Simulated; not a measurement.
# GeF₂ squeezed and stretched

A database entry relaxed whole under r2SCAN (P2_12_12_1):

```xyz
12
Lattice="4.6742 0.0000 0.0000 0.0000 5.1095 0.0000 0.0000 0.0000 8.1960" Properties=species:S:1:pos:R:3 pbc="T T T"
Ge    1.0852    0.0400    1.0452
Ge    1.2519    5.0695    5.1432
Ge    3.4223    2.5148    7.1508
Ge    3.5890    2.5947    3.0528
F     4.4915    0.4994    8.0114
F     2.5197    4.6101    3.9134
F     2.1545    2.0554    0.1846
F     0.1826    3.0541    4.2827
F     0.3890    1.2733    2.2936
F     1.9481    3.8362    6.3916
F     2.7261    1.2814    5.9024
F     4.2852    3.8281    1.8044
```

The cell was scaled uniformly, its shape held, and the atoms relaxed at each volume with plane-wave PAW DFT (r2SCAN, 500 eV, 6×6×4 Γ-centred mesh, fermi-dirac occupations of width 0.020 eV; no spin, no spin-orbit coupling). One row is withheld.

```json
{"volume (Å³/atom)": "15.333", "energy over the lowest (meV/atom)": "3.2", "pressure (GPa)": "1.14", "gap over mesh and path (eV)": "4.49"}
{"volume (Å³/atom)": "15.659", "energy over the lowest (meV/atom)": "1.4", "pressure (GPa)": "0.73", "gap over mesh and path (eV)": "4.49"}
{"volume (Å³/atom)": "15.986", "energy over the lowest (meV/atom)": "0.3", "pressure (GPa)": "0.34", "gap over mesh and path (eV)": "4.50"}
{"volume (Å³/atom)": "16.312", "energy over the lowest (meV/atom)": "0.0", "pressure (GPa)": "0.01", "gap over mesh and path (eV)": "4.50"}
{"volume (Å³/atom)": "16.638", "energy over the lowest (meV/atom)": "0.3", "pressure (GPa)": "-0.26", "gap over mesh and path (eV)": "4.50"}
{"volume (Å³/atom)": "16.964", "energy over the lowest (meV/atom)": "?", "pressure (GPa)": "?", "gap over mesh and path (eV)": "?"}
{"volume (Å³/atom)": "17.291", "energy over the lowest (meV/atom)": "2.1", "pressure (GPa)": "-0.64", "gap over mesh and path (eV)": "4.51"}
```

Fit the pressures of the other rows to the third-order Birch-Murnaghan form.

With f = [(V₀/V)^(2/3) − 1]/2 and P = 3B₀f(1 + 2f)^(5/2)[1 + 3(B₀′ − 4)f/2], least squares gives V₀ = 16.33 Å³ an atom, B₀ = 14.3 GPa and B₀′ = 7.9; the rows miss the fit by 0.02 GPa. The slope of the energies differs from these pressures by less than 0.05 GPa.

How does the gap move with volume?

A parabola in ln(V/V₀) through the other rows has the slope dE_g/d ln V = +0.2 eV at V₀, so by B₀ the gap moves by -14 meV a GPa at this fixed shape: it hardly moves.

What does the withheld row hold?

The fit gives -0.47 GPa at 16.964 Å³; the run gave -0.47 GPa and 1.0 meV an atom. Its gap is 4.51 eV, against 4.51 eV from the parabola.

Caveats: the shape of the cell was held, so B₀ is an upper bound where the axes differ in stiffness; 0 K, fixed nuclei; the symmetry was kept, and this need not be the phase that is stable at 0 K; one mesh for all volumes; the slope of the gap can be off by tens of per cent, more where shallow d levels or spin-orbit coupling act on the edges; no dispersion correction, so weakly bound layers stand too far apart; pressure is positive in compression.

Time and hardware: 8 timed runs behind this (inputs of 12 atoms) took 1.7 to 4.7 min of wall time each (median 3 min), on 4 threads of Intel Xeon Platinum 8259CL (Skylake/Cascade Lake). Launch command: `dft run input.yaml --threads 4 --pin off --max-ram 10240MiB --backend cpu --events-out ev --progress --plain --runs-dir out`. The hosts were shared with other jobs. The program was a development build.
